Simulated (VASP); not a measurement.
# TlCl: molecular dynamics at constant energy

TlCl, Pm-3m (no. 221), 8 atoms in the cell. PBE, molecular dynamics; PAW potentials Tl, Cl (PBE set).

Ensemble: NVE; Starting temperature (K): 1600.

## Input

INCAR:
```
GGA = PE ; PREC = Normal
ENCUT = 260 ; EDIFF = 1E-6
NELMIN = 4 ; NELM = 60
ALGO = Normal ; LREAL = Auto
LASPH = T ; ISMEAR = 0
SIGMA = 0.05 ; ISYM = 0
LWAVE = F ; LCHARG = F
IBRION = 0 ; NSW = 60
POTIM = 2.0 ; TEBEG = 1600
ISIF = 2 ; RANDOM_SEED = 759387 0 0
MDALGO = 2 ; SMASS = -3
KPAR = 2
```

KPOINTS:
```
k-points
0
Gamma
  3 3 1
```

POSCAR:
```
TlCl
1.0
    3.8340000000      0.0000000000      0.0000000000
    0.0000000000      3.8340000000      0.0000000000
    0.0000000000      0.0000000000     15.3360000000
Tl Cl
4 4
Direct
    0.0000000000      0.0000000000      0.0000000000
    0.0000000000      0.0000000000      0.2500000000
    0.0000000000      0.0000000000      0.5000000000
    0.0000000000      0.0000000000      0.7500000000
    0.5000000000      0.5000000000      0.1250000000
    0.5000000000      0.5000000000      0.3750000000
    0.5000000000      0.5000000000      0.6250000000
    0.5000000000      0.5000000000      0.8750000000
```

Commands:
```
cat potpaw_PBE.64/Tl/POTCAR potpaw_PBE.64/Cl/POTCAR > POTCAR
mpirun -np 2 vasp_std > vasp.out
```

## Result

- Rise of the mean potential energy above the start (meV/atom): 67.2
- Mean temperature (K): 1006
- Electronic steps per ionic step after the first: 4.6

Course of the run:

| Time (fs) | Temperature (K) | Potential energy less the first (meV/atom) |
|---|---|---|
| 2 | 1600 | 0.0 |
| 12 | 1535 | 7.4 |
| 20 | 1391 | 23.6 |
| 30 | 1117 | 54.6 |
| 38 | 870 | 82.6 |
| 48 | 619 | 111.1 |
| 56 | 539 | 120.1 |
| 66 | 629 | 109.9 |
| 74 | 803 | 90.1 |
| 84 | 1023 | 65.3 |
| 92 | 1129 | 53.3 |
| 102 | 1125 | 53.8 |
| 110 | 1019 | 65.8 |
| 120 | 801 | 90.5 |

The mean temperature lies below the starting 1600 K, since the atoms start on their sites and part of their kinetic energy turns into potential energy.

REPORT:
```
MDALGO =   2
               SCALING =       0
                 CNEXP =     9.000   14.000
           RANDOM_SEED =            759387                0                0

   original number of atomic DOF:         21
   number of independent constraints:      0
   number of active DOF:                  21

========================================
         MD step No.       1
========================================

  Atomic velocities initialized by STEP_tb

  >Energies
                    E_tot             E_pot             E_kin               EPS                ES
   e_b>   -0.22745197E+02   -0.24192918E+02    0.14477211E+01    0.00000000E+00    0.00000000E+00

  >Temperature
               T_sim     T_inst
   tmprt>   1600.000   1600.000

  >Thermostat:
           s(n+1) sdot(n+1)      s(n)   sdot(n)        Qs
   s_b>   0.00000   0.00000   0.00000   0.00000  -3.00000

           RANDOM_SEED =            759387               48                0

[... steps left out ...]

========================================
         MD step No.      60
========================================

  >Energies
                    E_tot             E_pot             E_kin               EPS                ES
   e_b>   -0.22744314E+02   -0.23468714E+02    0.72439921E+00    0.00000000E+00    0.00000000E+00

  >Temperature
               T_sim     T_inst
   tmprt>   1600.000    800.595

  >Thermostat:
           s(n+1) sdot(n+1)      s(n)   sdot(n)        Qs
   s_b>   0.00000   0.00000   0.00000   0.00000  -3.00000

           RANDOM_SEED =            759387               48                0
```

OSZICAR:
```
N       E                     dE             d eps       ncg     rms          rms(c)
DAV:   1     0.296389775685E+03    0.29639E+03   -0.90317E+03   250   0.728E+02
DAV:   2     0.238076483265E+02   -0.27258E+03   -0.26831E+03   348   0.192E+02
DAV:   3    -0.241410736009E+02   -0.47949E+02   -0.47661E+02   318   0.955E+01
DAV:   4    -0.257961059271E+02   -0.16550E+01   -0.16521E+01   328   0.203E+01
DAV:   5    -0.258410436395E+02   -0.44938E-01   -0.44932E-01   348   0.320E+00    0.650E+00
DAV:   6    -0.242901453853E+02    0.15509E+01   -0.35331E+00   330   0.833E+00    0.423E+00
DAV:   7    -0.241917769474E+02    0.98368E-01   -0.13004E+00   324   0.418E+00    0.272E+00
DAV:   8    -0.242032348973E+02   -0.11458E-01   -0.20835E-01   292   0.230E+00    0.796E-01
DAV:   9    -0.241916728419E+02    0.11562E-01   -0.40695E-02   283   0.919E-01    0.153E-01
DAV:  10    -0.241931234887E+02   -0.14506E-02   -0.12063E-02   380   0.392E-01    0.845E-02
DAV:  11    -0.241929363792E+02    0.18711E-03   -0.97371E-04   323   0.145E-01    0.417E-02
DAV:  12    -0.241929235296E+02    0.12850E-04   -0.10510E-04   348   0.423E-02    0.132E-02
[... left out ...]
     58 T=   895. E= -.22744438E+02 F= -.23553840E+02 E0= -.23553840E+02  EK= 0.80940E+00 SP= 0.00E+00 SK= 0.00E+00
     59 T=   848. E= -.22744359E+02 F= -.23511731E+02 E0= -.23511731E+02  EK= 0.76737E+00 SP= 0.00E+00 SK= 0.00E+00
[... last step whole ...]
       N       E                     dE             d eps       ncg     rms          rms(c)
DAV:   1    -0.234686295604E+02    0.43100E-01   -0.66591E-03   430   0.233E+00    0.685E-02
DAV:   2    -0.234687107502E+02   -0.81190E-04   -0.10977E-03   268   0.182E-01    0.245E-02
DAV:   3    -0.234687140872E+02   -0.33370E-05   -0.30712E-05   340   0.320E-02    0.794E-03
DAV:   4    -0.234687135170E+02    0.57015E-06   -0.17088E-06   202   0.844E-03
     60 T=   801. E= -.22744314E+02 F= -.23468714E+02 E0= -.23468714E+02  EK= 0.72440E+00 SP= 0.00E+00 SK= 0.00E+00
```

Limits: 120 fs of 8 atoms are too short for converged averages; the cell is only 3.8 Å across, so each atom moves in step with near copies of itself.

VASP 6.6.1 took 335 s on 2 cores (AMD EPYC 7R43 (Zen 3)), a shared host.
